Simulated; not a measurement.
# ZrBrN: the cost of one run

Computed with an electronic-structure code (DFT PBE+D3(BJ), scalar-relativistic, plane waves, PAW, unless a step's input says otherwise).

### 1 The system as given

It takes space group Pmmn (No. 59, orthorhombic). The conventional cell has a = 3.581 Å, b = 4.116 Å, c = 8.701 Å, α = 90.00°, β = 90.00°, γ = 90.00°. Zr (site symmetry mm2) is surrounded by 4 N at 2.12 Å and 2 Br at 2.85 Å. Br (site symmetry mm2) is surrounded by 2 Zr at 2.85 Å. N (site symmetry mm2) has 4 Zr at 2.12 Å as nearest neighbours.

Structure file:

```cif
data_structure
_symmetry_space_group_name_H-M 'P 1'
_symmetry_Int_Tables_number 1
_cell_length_a 5.4557
_cell_length_b 8.2605
_cell_length_c 8.7010
_cell_angle_alpha 90.000
_cell_angle_beta 90.000
_cell_angle_gamma 101.138
_cell_volume 384.74
loop_
_atom_site_label
_atom_site_type_symbol
_atom_site_fract_x
_atom_site_fract_y
_atom_site_fract_z
_atom_site_occupancy
Zr1 Zr 0.66667 0.83333 0.09500 1
Zr2 Zr 0.33333 0.16667 0.09500 1
Zr3 Zr 0.00000 0.50000 0.09500 1
Zr4 Zr 0.50000 0.50000 0.90500 1
Zr5 Zr 0.16667 0.83333 0.90500 1
Zr6 Zr 0.83333 0.16667 0.90500 1
Br1 Br 0.83333 0.66667 0.35000 1
Br2 Br 0.50000 0.00000 0.35000 1
Br3 Br 0.16667 0.33333 0.35000 1
Br4 Br 0.33333 0.66667 0.65000 1
Br5 Br 0.00000 0.00000 0.65000 1
Br6 Br 0.66667 0.33333 0.65000 1
N1 N 0.83333 0.66667 0.96500 1
N2 N 0.50000 0.00000 0.96500 1
N3 N 0.16667 0.33333 0.96500 1
N4 N 0.33333 0.66667 0.03500 1
N5 N 0.00000 0.00000 0.03500 1
N6 N 0.66667 0.33333 0.03500 1
```

No relaxation comes first: the listed cell is the starting point.

### 2 The perfect supercell on the trajectory's mesh

File input.yaml:

```yaml
crystal:
  lattice:
    - [3.581, 4.116, 0.0]
    - [-7.162, 4.116, 0.0]
    - [0.0, 0.0, 8.701]
  atoms:
    - { symbol: Zr, position: [0.6666666667, 0.8333333333, 0.095] }
    - { symbol: Zr, position: [0.3333333333, 0.1666666667, 0.095] }
    - { symbol: Zr, position: [0.0, 0.5, 0.095] }
    - { symbol: Zr, position: [0.5, 0.5, 0.905] }
    - { symbol: Zr, position: [0.1666666667, 0.8333333333, 0.905] }
    - { symbol: Zr, position: [0.8333333333, 0.1666666667, 0.905] }
    - { symbol: Br, position: [0.8333333333, 0.6666666667, 0.35] }
    - { symbol: Br, position: [0.5, 1.0, 0.35] }
    - { symbol: Br, position: [0.1666666667, 0.3333333333, 0.35] }
    - { symbol: Br, position: [0.3333333333, 0.6666666667, 0.65] }
    - { symbol: Br, position: [0.0, 0.0, 0.65] }
    - { symbol: Br, position: [0.6666666667, 0.3333333333, 0.65] }
    - { symbol: "N", position: [0.8333333333, 0.6666666667, 0.965] }
    - { symbol: "N", position: [0.5, 1.0, 0.965] }
    - { symbol: "N", position: [0.1666666667, 0.3333333333, 0.965] }
    - { symbol: "N", position: [0.3333333333, 0.6666666667, 0.035] }
    - { symbol: "N", position: [0.0, 0.0, 0.035] }
    - { symbol: "N", position: [0.6666666667, 0.3333333333, 0.035] }
  symmetry: { detect: false }
basis:
  ecutwfc: 420
kpoints:
  mp_grid: { grid: [2, 2, 2], shift: [0.5, 0.5, 0.5] }
hamiltonian:
  xc: pbe
  dispersion: d3bj
scf:
  occupations: { method: gaussian, width: 0.1 }
output:
  forces: true
  stress: true
  eigenvalues: true
```

On the command line:

```sh
> dft run input.yaml --threads 4 --pin off --max-ram 5120MiB --backend cpu --events-out ev --progress --plain --runs-dir out
```

Q: Estimate wall time and peak memory on 4 threads of Intel Xeon 6975P-C (Granite Rapids), shared host.

About 2 s, with a peak of 0.93 GiB.
